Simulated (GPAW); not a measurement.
The system is Cu.

```
CELL_PARAMETERS angstrom
2.53076 0.00000 0.00000
-1.26538 2.19171 0.00000
0.00000 0.00000 8.26182
ATOMIC_POSITIONS crystal
Cu 0.66667 0.33333 0.75000
Cu 0.00000 0.00000 0.50000
Cu 0.33333 0.66667 0.25000
Cu 0.00000 0.00000 0.00000
```

This isn't the form of Cu at room conditions, which is fcc.

```yaml
Program: GPAW 26.7.0
Task: relaxation of cell and atoms
Functional: PBEsol
Dispersion: D3(BJ)
Potentials_or_basis: PAW data sets generated in the run's folder for this functional
Cutoff: 600 eV
Basis: pw
k_mesh: 8 × 8 × 2
Occupations: fermi-dirac, width 0.05 eV
Spin: no spin polarisation
```

At the start: pressure -7.2 GPa; volume 11.46 Å³/atom.

Problem. How do energy, volume and symmetry change on relaxing?

Solution. Over 9 steps the energy falls by 12.7 meV/atom and the volume is 10.98 Å³/atom (-4.2 %); space group P6_3/mmc (No. 194, to 0.05 Å).

The path:
```csv
step,energy change (eV),largest force (eV/Å),pressure (GPa),volume (Å³)
1,0.0000,0.0000,-7.15,45.83
2,-0.0105,0.0000,-6.33,45.58
3,-0.0446,0.0000,0.71,43.74
4,-0.0452,0.0000,0.19,43.86
5,-0.0458,0.0000,-0.08,43.92
6,-0.0477,0.0000,-0.61,44.05
7,-0.0498,0.0000,-0.69,44.07
8,-0.0509,0.0000,-0.33,43.99
9,-0.0509,0.0000,-0.07,43.92
```

Final structure:
```cif
data_structure
_symmetry_space_group_name_H-M 'P 1'
_symmetry_Int_Tables_number 1
_cell_length_a 2.5153
_cell_length_b 2.5153
_cell_length_c 8.0164
_cell_angle_alpha 90.000
_cell_angle_beta 90.000
_cell_angle_gamma 120.000
_cell_volume 43.92
loop_
_atom_site_label
_atom_site_type_symbol
_atom_site_fract_x
_atom_site_fract_y
_atom_site_fract_z
_atom_site_occupancy
Cu1 Cu 0.66667 0.33333 0.75000 1
Cu2 Cu 0.00000 0.00000 0.50000 1
Cu3 Cu 0.33333 0.66667 0.25000 1
Cu4 Cu 0.00000 0.00000 0.00000 1
```

Caveat: the k mesh is coarse (spacing up to 0.38 Å⁻¹), so the values aren't converged; with this Cu data set, volumes or pressures lay over 1.5 % or 2 GPa off other programs in two to four cells of ten; the real-space grid changes only in steps as the cell moves; pairwise dispersion overbinds metals, which lowers pressure and volume.

Timing: the PBEsol+D3(BJ) cell relaxation behind this (4 atoms in its input) needed 2.9 min on one thread of Intel Xeon Platinum 8488C (Sapphire Rapids). The host was shared with other jobs, which can slow a run.
